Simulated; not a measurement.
**CaZn2Sb2 under changes of volume**

One of the cells (25.497 Å³/atom); the others are scaled copies at fixed shape and fractional positions:

```xyz
5
Lattice="4.4410 0.0000 0.0000 -2.2205 3.8460 0.0000 0.0000 0.0000 7.4640" Properties=species:S:1:pos:R:3 pbc="T T T"
Sb    2.2205    1.2820    5.5450
Sb    0.0000    2.5640    1.9190
Zn    2.2205    1.2820    2.7565
Zn    0.0000    2.5640    4.7075
Ca    0.0000    0.0000    0.0000
```

- Program: an electronic-structure code
- Functional: PBEsol
- Potentials or basis: built-in PAW
- Cutoff: 420 eV (not typed: the program's choice for these potentials)
- k mesh: 7 × 7 × 4
- Occupations: fermi-dirac, width 0.05 eV
- Spin: no spin polarisation

```tsv
volume (Å³/atom)	energy over the lowest point (meV/atom)	pressure (GPa)	largest force (eV/Å)
23.967	?	?	?
24.477	0.41	0.7	0.048
24.987	0.00	-0.4	0.022
25.497	2.98	-1.4	0.084
26.007	8.99	-2.3	0.141
26.517	17.70	-3.1	0.193
27.027	28.80	-3.8	0.239
```

What does the run at 23.967 Å³/atom give?

Energy over the lowest point 4.58 meV/atom; pressure 1.9 GPa; largest force 0.125 eV/Å.

Worked out: A Birch-Murnaghan fit of order 3 (a polynomial in V^(-2/3)) to the other rows has its minimum at 24.79 Å³/atom with B0 = V·E''(V) = 54 GPa and B' = 4.6 at fixed shape and positions, which overstates the stiffness. It gives 4.64 meV/atom at 23.967 Å³/atom, against the run's 4.58, and -dE/dV = 2.0 GPa, against 1.9.

Energies are extrapolated to zero smearing.

Caveats: the PAW data sets come from PBE, with cores solved anew for the run's functional, which leaves a small shift of forces and pressure.

Run times: 7 timed runs behind this (PBEsol single point; inputs of 5 atoms) took 5.3 to 11 s of wall time each (median 7.5 s), on one thread of Intel Xeon at 2.3 GHz. Launch command: `dft run input.yaml --threads 1 --pin off --max-ram 3584MiB --backend cpu --events-out ev --progress --plain --runs-dir out`. The hosts were shared with other jobs. The program was a development build.
